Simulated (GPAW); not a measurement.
Te2Pd (Merenskyite), 3 atoms in the cell. It takes space group P-3m1 (No. 164, trigonal). Conventional cell: a = 4.037 Å, b = 4.037 Å, c = 5.126 Å, α = 90.00°, β = 90.00°, γ = 120.00°. Te (site symmetry 3m) is surrounded by 3 Pd at 2.66 Å. Pd (site symmetry -3m) is surrounded by 6 Te at 2.66 Å. 

| Item | Value |
| --- | --- |
| Program | GPAW 26.7.0 |
| Task | band structure |
| Functional | r2SCAN |
| Potentials or basis | GPAW PAW data sets (gpaw-data 1.2.1) |
| Cutoff | 600 eV |
| Basis | pw |
| k mesh | 6 × 6 × 4 |
| Occupations | fermi-dirac, width 0.05 eV |
| Spin | spin-orbit coupling, no magnetisation |
| Maxiter | 150 |
| Band path | GMKGALHA,LM,KH |
| Band points | 60 |
| spin axis theta (degrees) | 0 |
| spin axis phi (degrees) | 0 |
| Soc after scf | second variation without the xc potential |

Potentials or basis: GPAW PAW data sets (gpaw-data 1.2.1), pw.

Command:

```console
$ OMP_NUM_THREADS=1 python run.py
```

Hardware: 1 thread of Arm Neoverse V1, on a shared host.

Q: How long does it take, and how much memory?

A: Wall time 5.8 min on 1 thread of Arm Neoverse V1 (shared host), peak memory 0.49 GiB. Counts: scf iterations 20, plane waves 2430, bands 26, k points 24.
